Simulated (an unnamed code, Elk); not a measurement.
## BeCo: Fourier components of the all-electron density

```
Be Co
1.0
     2.60600    0.00000    0.00000
     0.00000    2.60600    0.00000
     0.00000    0.00000    2.60600
Be Co
1 1
Direct
  0.00000 0.00000 0.00000
  0.50000 0.50000 0.50000
```

Atom numbers follow the list: Be1, Co2.

The geometry is COD entry 9008806, unchecked; take it as a test cell.

Runs of this kind can end on a higher state of the open shell or of the magnetic order, so this needn't be the ground state of the method.

Theory: DFT, PBE, all-electron APW+lo, Dirac cores, scalar-relativistic bands in Elk 11.2.3 with local patches.

Numerical set-up: a Γ-centred 11×11×11 k mesh, Fermi–Dirac smearing of 0.0272 eV, R·Kmax = 8 on the mean sphere radius, lmax = 10, spin-polarised from start moments Co2 up, ending with a cell moment of 0.40 μB; the unnamed code's LAPW agrees with Elk's plain run of this crystal in finding no gap and within 0.2 μB a magnetic atom in the moment (where the two part, Elk's levels and gaps are left out).

|F| is in electrons for the cell listed above (2 atoms), for atoms at rest (no thermal factor, no anomalous dispersion); h k l refer to that cell's reciprocal vectors, one member of each set of equal d and |F|. The magnetic column is the Fourier component of the spin density alone, without orbital moment.

Question: List the first reflections with d and |F|.

Answer: 
```csv
h k l,count,d (Å),sin θ/λ (1/Å),F modulus (e),magnetic F modulus (μB)
0 0 1,6,2.6060,0.192,19.18,0.349
1 -1 0,12,1.8427,0.271,20.27,0.257
1 -1 -1,8,1.5046,0.332,14.97,0.200
0 2 0,6,1.3030,0.384,16.60,0.149
1 2 0,24,1.1654,0.429,12.41,0.122
1 -1 2,24,1.0639,0.470,14.29,0.103
2 -2 0,12,0.9214,0.543,12.63,0.070
3 0 0,6,0.8687,0.576,9.46,0.043
2 -1 2,24,0.8687,0.576,9.55,0.060
1 3 0,24,0.8241,0.607,11.35,0.038
3 1 1,24,0.7857,0.636,8.65,0.034
2 -2 2,8,0.7523,0.665,10.50,0.038
```

Question: What is F(000)?

Answer: The number of electrons in the cell, 31.

Wall times with 2 atoms in the input: unnamed code, 40 s on one thread (processor not recorded). Time covers all that its run computed. Some hosts were shared, and the unnamed code was a development build.
